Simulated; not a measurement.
**Pd: Rh on the Pd sites**

These are results of an electronic-structure code, DFT PBE, scalar-relativistic, plane waves, PAW, not measurements. Run with 420 eV cutoff, 10×10×8 k-mesh, Gaussian smearing of 0.10 eV, no spin polarisation.

The relaxed crystal:

```yaml
crystal:
  lattice:
    - [-3.94225, -1.97112, -1.97112]
    - [-1.97112, -3.94225, 1.97112]
    - [-3.94225, 1.97112, 1.97112]
  atoms:
    - { symbol: Pd, position: [0.66667, 0.66667, 0.00000] }
    - { symbol: Pd, position: [0.33333, 0.33333, 0.00000] }
    - { symbol: Pd, position: [0.00000, 0.00000, 0.00000] }
    - { symbol: Pd, position: [0.83333, 0.33333, 0.50000] }
    - { symbol: Pd, position: [0.50000, 0.00000, 0.50000] }
    - { symbol: Pd, position: [0.16667, 0.66667, 0.50000] }
```

Rh takes some of the 6 Pd sites (atoms counted from 1 in the order above); cell and atoms are relaxed within the symmetry of each ordered start. The mixing energy is per mixed site over the two end members in this structure and cell, which needn't be the stable phases, so a gain doesn't show that the mixture is stable. These are small ordered cells, not random alloys.

End members: Pd at 15.32 Å³/atom and Rh at 14.04 Å³/atom.

Q: Do Pd and Rh mix with a gain or a cost in energy here?

A: With a cost in all cells computed: 50.1 meV/site at x = 0.167 (sites 5), 73.1 meV/site at x = 0.333 (sites 4 6), 92.0 meV/site at x = 0.500 (sites 1 3 6), 49.8 meV/site at x = 0.833 (sites 1 2 3 5 6).

Q: How well does Vegard's rule hold for the volume?

A: The excess over the straight line is -0.05 % at x = 0.167, -0.18 % at x = 0.333, -0.16 % at x = 0.500, -0.10 % at x = 0.833.

Cost: 6 runs of about 31 core-minutes in all, on Arm Neoverse V1 (shared hosts).